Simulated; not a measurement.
BN: from supercell energies to defect levels (H interstitial)

Theory: DFT PBE, scalar-relativistic, plane waves, PAW. Run with 420 eV cutoff, 3×3×3 k-mesh, Gaussian smearing of 0.01 eV, collinear spin in charge 0 alone.

Host crystal, relaxed:

```
CELL_PARAMETERS angstrom
2.51218 0.00000 0.00000
-1.25609 2.17561 0.00000
0.00000 0.00000 8.34316
ATOMIC_POSITIONS crystal
B 0.33333 0.66667 0.25000
B 0.66667 0.33333 0.75000
N 0.33333 0.66667 0.75000
N 0.66667 0.33333 0.25000
```

The H interstitial was set at (0.000, 0.000, 0.000) of the host cell, in a supercell of 48 sites (547 Å³), relaxed at fixed cell in each charge q. The host's Kohn–Sham gap is 4.40 eV and its static dielectric constant 4.4 (mean). For each charge: the supercell's free energy over the neutral one with q electrons exchanged at the valence band top, F(q) − F(0) + qE_v; the image-charge term; and the term that aligns the potential far from the defect with the host's.

```json
{"q": "+1", "F(q) − F(0) + qE_v (eV)": "-0.002", "image charge (eV)": "0.571", "alignment (eV)": "-0.031"}
{"q": "0", "F(q) − F(0) + qE_v (eV)": "0.000", "image charge (eV)": "0.000", "alignment (eV)": "0.000"}
{"q": "-1", "F(q) − F(0) + qE_v (eV)": "2.698", "image charge (eV)": "0.571", "alignment (eV)": "-0.051"}
```

Task: Add the terms and find the levels between neighbouring charges, ε(q/q′) = [A(q′) − A(q)]/(q − q′), with and without the two corrections.

Result: A(q): 0.537 eV for +1, 0.000 eV for 0, 3.217 eV for -1.
```
 level corrected (eV over E_v) uncorrected (eV)
(+1/0)                    -0.54              0.00
(0/-1)                     3.22              2.70
```

As a check, a point charge in a simple cubic cell of this volume has q²αe²/(2εL) = 0.573 q² eV (e² = 14.40 eV Å, α = 2.837, L = 8.18 Å); the shape of the real cell and the anisotropy of ε can change it somewhat. The term grows as q², so it pushes donor levels down and acceptor levels up. The program doubts the alignment for q = +1, -1, so levels beside it are uncertain by about that term.

Task: Which of these charges is lowest with the Fermi level at the valence band top, at mid-gap and at the conduction band bottom?

Result: The line A(q) + qE_F that lies lowest gives the charge: 0 at E_F = 0.00 eV, 0 at E_F = 2.20 eV, -1 at E_F = 4.40 eV. (+1/0) falls outside this Kohn–Sham gap, so the change of charge isn't reached within it; the real gap is usually wider and may hold a localised level, while a level that comes from a carrier in the host's bands only marks the band edge and moves with it. Charges beyond those computed could lie lower near the band edges.

Task: The neutral defect forms at 2.45 eV with atoms taken from and returned to the elements. What are the formation energies at those three Fermi levels, and what share of sites would hold the defect at 1200 K with E_F at mid-gap, if the host still stood at that temperature?

Result: E_f = E_f(0) + A(q) + qE_F = 2.45, 2.45, 1.26 eV. In the dilute limit the share is exp(−E_f/k_BT) = exp(−2.446/0.1034) = 5.4×10⁻¹¹, leaving out degeneracy and vibrational entropy. This is the H-rich limit; a poorer supply of H, or a competing compound of it, raises E_f. The small cell and the narrow Kohn–Sham gap leave errors of tenths of an eV or more, which change the share by orders of magnitude.

Time and hardware: 7 of the runs behind this (inputs of 2 to 49 atoms) needed 0.82 s to 5.4 min of wall time each (median 11 s), on 1 to 8 threads of Arm Neoverse N1 or Arm Neoverse V1 (where recorded). Of these: PBE single point (48 atoms), 11 s on 4 threads; PBE relaxation (3 runs, 49 atoms), 2.7 to 5.4 min each on 4 threads. Launch command of the longest: `dft run input.yaml --threads 4 --pin off --max-ram 8192MiB --backend cpu --events-out ev --progress --plain --runs-dir out`. Each time covers all that its run computed. Some machines were shared, and the program was a development build.
